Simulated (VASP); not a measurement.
# Find the fault: AlP, RPA pressure from two volumes

AlP, F-43m (no. 216), 2 atoms in the cell. PBE, RPA total energies; PAW potentials P_GW, Al_GW (PBE set).

The run ends normally, but its results are wrong: RPA pressure -64.83 in place of 1.29 GPa.

The input:

INCAR.step1:
```
ISMEAR = 0
SIGMA = 0.05
EDIFF = 1E-8
PREC = Accurate
LASPH = T
LREAL = F
LCHARG = F
ENCUT = 300
GGA = PE
LWAVE = T
ALGO = Normal
KPAR = 4
```

INCAR.step2:
```
ISMEAR = 0
SIGMA = 0.05
EDIFF = 1E-8
PREC = Accurate
LASPH = T
LREAL = F
LCHARG = F
ENCUT = 300
GGA = PE
ALGO = Eigenval
NELM = 1
LWAVE = F
PRECFOCK = Fast
LHFCALC = T
AEXX = 1.0
ALDAC = 0.0
AGGAC = 0.0
HFRCUT = -1
KPAR = 4
```

INCAR.step3:
```
ISMEAR = 0
SIGMA = 0.05
EDIFF = 1E-8
PREC = Accurate
LASPH = T
LREAL = F
LCHARG = F
ENCUT = 300
GGA = PE
ALGO = ACFDT
NOMEGA = 12
LWAVE = F
PRECFOCK = Fast
ESF_SPLINES = T
NBANDS = 32
```

KPOINTS.step1:
```
Automatic mesh
0
Gamma
  6 6 6
  0 0 0
```

KPOINTS.step3:
```
Automatic mesh
0
Gamma
  3 3 3
  0 0 0
```

POSCAR.step1:
```
AlP
1.0
    0.0000000000      2.6979678146      2.6979678146
    2.6979678146      0.0000000000      2.6979678146
    2.6979678146      2.6979678146      0.0000000000
P Al
1 1
Direct
    0.7500000000      0.7500000000      0.7500000000
    0.0000000000      0.0000000000      0.0000000000
```

POSCAR.step4:
```
AlP
1.0
    0.0000000000      2.7524869036      2.7524869036
    2.7524869036      0.0000000000      2.7524869036
    2.7524869036      2.7524869036      0.0000000000
P Al
1 1
Direct
    0.7500000000      0.7500000000      0.7500000000
    0.0000000000      0.0000000000      0.0000000000
```

Commands (each step's output is kept before the next begins):
```
cat potpaw_PBE.64/P_GW/POTCAR potpaw_PBE.64/Al_GW/POTCAR > POTCAR
cp INCAR.step1 INCAR
cp KPOINTS.step1 KPOINTS
cp POSCAR.step1 POSCAR
mpirun -np 4 vasp_std > vasp.out
cp INCAR.step2 INCAR
mpirun -np 4 vasp_std > vasp.out
rm WAVECAR CHG
cp INCAR.step3 INCAR
cp KPOINTS.step3 KPOINTS
mpirun -np 4 vasp_std > vasp.out
rm WAVECAR CHG
cp INCAR.step1 INCAR
cp KPOINTS.step1 KPOINTS
cp POSCAR.step4 POSCAR
mpirun -np 4 vasp_std > vasp.out
cp INCAR.step2 INCAR
mpirun -np 4 vasp_std > vasp.out
rm WAVECAR CHG
cp INCAR.step3 INCAR
cp KPOINTS.step3 KPOINTS
mpirun -np 4 vasp_std > vasp.out
```

## Answer

Cause: NBANDS typed in the all-in-one step, so no ground state is computed first.

Changes that mend it:
```
(steps 3 and 6)
- NBANDS = 32
```

The working inputs serve as the yardstick here. Their own meshes and cutoffs needn't be converged.

Time and hardware: 3 timed runs behind this (inputs of 2 atoms) took 41 s to 50 min of wall time each, on 4 MPI ranks of Intel Xeon Platinum 8488C (Sapphire Rapids). Of these: PBE relaxation, 50 min. The hosts were shared with other jobs.
